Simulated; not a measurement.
# CdTe: from supercell energies to defect levels (Cd interstitial)

Method: DFT PBE, scalar-relativistic, plane waves, PAW. Run with 420 eV cutoff, 2×2×2 k-mesh, shifted by half a step, Gaussian smearing of 0.01 eV, collinear spin in charge +1 alone.

Host crystal, relaxed:

```xyz
2
Lattice="0.0000 3.3096 3.3096 3.3096 0.0000 3.3096 3.3096 3.3096 0.0000" Properties=species:S:1:pos:R:3 pbc="T T T"
Cd    0.0000    0.0000    0.0000
Te    1.6548    1.6548    1.6548
```

The Cd interstitial was set at (0.750, 0.750, 0.750) of the host cell, in a supercell of 32 sites (1160 Å³), relaxed at fixed cell in each charge q. The host's Kohn–Sham gap is 0.58 eV and its static dielectric constant 12.6 (mean). For each charge: the supercell's free energy over the neutral one with q electrons exchanged at the valence band top, F(q) − F(0) + qE_v; the image-charge term; and the term that aligns the potential far from the defect with the host's.

Spin-orbit coupling is left out, which matters for the bands and energies of heavy elements.

```tsv
q	F(q) − F(0) + qE_v (eV)	image charge (eV)	alignment (eV)
+2	-2.569	0.628	0.494
+1	-1.354	0.157	0.284
0	0.000	0.000	0.000
```

Question: Add the terms and find the levels between neighbouring charges, ε(q/q′) = [A(q′) − A(q)]/(q − q′), with and without the two corrections.

Answer: A(q): -1.448 eV for +2, -0.912 eV for +1, 0.000 eV for 0.
```tsv
level	corrected (eV over E_v)	uncorrected (eV)
(+2/+1)	0.54	1.22
(+1/0)	0.91	1.35
```

As a check, a point charge in a simple cubic cell of this volume has q²αe²/(2εL) = 0.154 q² eV (e² = 14.40 eV Å, α = 2.837, L = 10.51 Å); the shape of the real cell can change it somewhat. The term grows as q², so it pushes donor levels down and acceptor levels up.

Question: Which of these charges is lowest with the Fermi level at the valence band top, at mid-gap and at the conduction band bottom?

Answer: The line A(q) + qE_F that lies lowest gives the charge: +2 at E_F = 0.00 eV, +2 at E_F = 0.29 eV, +1 at E_F = 0.58 eV. (+1/0) falls outside this Kohn–Sham gap, so the change of charge isn't reached within it; the real gap is usually wider and may hold a localised level, while a level that comes from a carrier in the host's bands only marks the band edge and moves with it. In charge +1 the cell has partly filled levels, from a carrier spread over the host's bands, a defect level that the small cell broadens into a band, or a degenerate defect level that the symmetric start can't split, so the levels beside it are doubtful. In charge 0 the extra carrier may sit in the host's bands, sampled away from their edge; a term of -0.32 eV would put the level beside it at that edge (it also undoes corrections that don't apply to a spread carrier) and isn't included above. Charges beyond those computed could lie lower near the band edges.

Question: The neutral defect forms at 1.69 eV with atoms taken from and returned to the elements. What are the formation energies at those three Fermi levels, and what share of sites would hold the defect at 1200 K with E_F at mid-gap, if the host still stood at that temperature?

Answer: E_f = E_f(0) + A(q) + qE_F = 0.24, 0.82, 1.36 eV. In the dilute limit the share is exp(−E_f/k_BT) = exp(−0.825/0.1034) = 3.4×10⁻⁴, leaving out degeneracy and vibrational entropy. This is the Cd-rich limit; a poorer supply of Cd, or a competing compound of it, raises E_f. The small cell and the narrow Kohn–Sham gap leave errors of tenths of an eV or more, which change the share by orders of magnitude.

The cadmium interstitial behaves as a donor: +2 is the lowest of the computed charges from the valence band top to mid-gap, with or without the corrections. An added Cd atom brings valence s electrons that the already complete Cd–Te bonding network doesn't need. They enter states of antibonding, conduction-band-like character and are easily given up. Whether +1 has any range of its own below the conduction band remains open, since the corrections alone move (+2/+1) from 1.22 to 0.54 eV, a shift larger than the gap.

The formation energy climbs from 0.24 eV at the valence band top to 1.36 eV at the conduction band bottom, because the released electrons gain less energy as the Fermi level rises. Under Cd-rich conditions the defect should therefore compensate acceptors and hinder p-type doping. The starting site has Cd nearest neighbours; the Te-surrounded tetrahedral site, electrostatically attractive for a cation, may be lower in energy for +2 and wasn't compared.

Time and hardware: 6 of the runs behind this (inputs of 2 to 33 atoms) took 10 s to 4.1 min of wall time each (median 57 s), on 1 to 4 threads of Intel Xeon 6975P-C (Granite Rapids) or Intel Xeon Platinum 8259CL (Skylake/Cascade Lake), where recorded. Among them: PBE single point (32 atoms), 12 s on 4 threads; PBE relaxation (3 runs, 33 atoms), 1.7 to 4.1 min each on 4 threads. Launch command of the longest: `dft run input.yaml --threads 4 --pin off --max-ram 10240MiB --backend cpu --events-out ev --progress --plain --runs-dir out`. The times give a sense of scale, and aren't a controlled comparison. Some machines were shared, and the program was a development build.
